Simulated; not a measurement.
In₂O₃: field gradients at two levels of theory

Cell: a COD entry, its atoms then relaxed with PBE in this cell.

Space group Ia-3 (No. 206); a = 10.1200 Å.

```
site  Wyckoff  site symmetry       x       y       z
 In1       8b           .-3.  0.2500  0.2500  0.2500
 In5      24d            2..  0.9662  0.0000  0.2500
   O      48e              1  0.1186  0.1089  0.3453
```

One atom of each set is listed; the run and its k-mesh use a cell of 40 atoms with edges of 8.76, 8.76, 8.76 Å.

First run. Computed with an electronic-structure code: DFT, PBE, plane waves and PAW, scalar-relativistic, 420 eV cutoff, Γ-centred 3×3×3 k-points, Fermi–Dirac smearing 0.02 eV.

```
site  V_zz (10²¹ V/m²)     η
 In1              8.36  0.00
 In5              5.28  0.96
   O             -2.51  0.43
```

Second run. The same atoms and settings, except that the functional is r2SCAN and the cutoff is 500 eV.

Q: Given the first result, estimate the second.

A: 

| site | V_zz | η | change of V_zz |
| --- | --- | --- | --- |
| In1 | 8.28 | 0.00 | -0.08 |
| In5 | 5.24 | 0.94 | -0.04 |
| O | -2.51 | 0.26 | 0.00 |

The largest change of V_zz is on In1, from 8.36 to 8.28. The whole tensor moves most on O, by 0.21 along its most changed direction. In per cent, |V_zz| changes by -1 on In, 0 on O (all sites that start above 0.5). Where |V_zz| stays above 0.1, η moves most on O, from 0.43 to 0.26.

Without spin–orbit coupling (the program notes it for In) the gradients can shift by some per cent, and by up to a factor of two, as the program warns. The database positions were far from equilibrium, so the relaxed structure may not be the compound's real one.
For the first run: At this cell the PBE pressure is 8 GPa, so with PBE the cell would grow if it were relaxed.

Timing: of two timed runs behind this (inputs of 40 atoms), the shorter needed 2.5 min of wall time and the longer 5.1 min, on one thread of Intel Xeon Platinum 8259CL (Skylake/Cascade Lake). Launch command: `dft run input.yaml --threads 1 --pin off --max-ram 3072MiB --backend cpu --events-out ev --progress --plain --runs-dir out`. The hosts were shared, so the times are rough. The program was a development build.
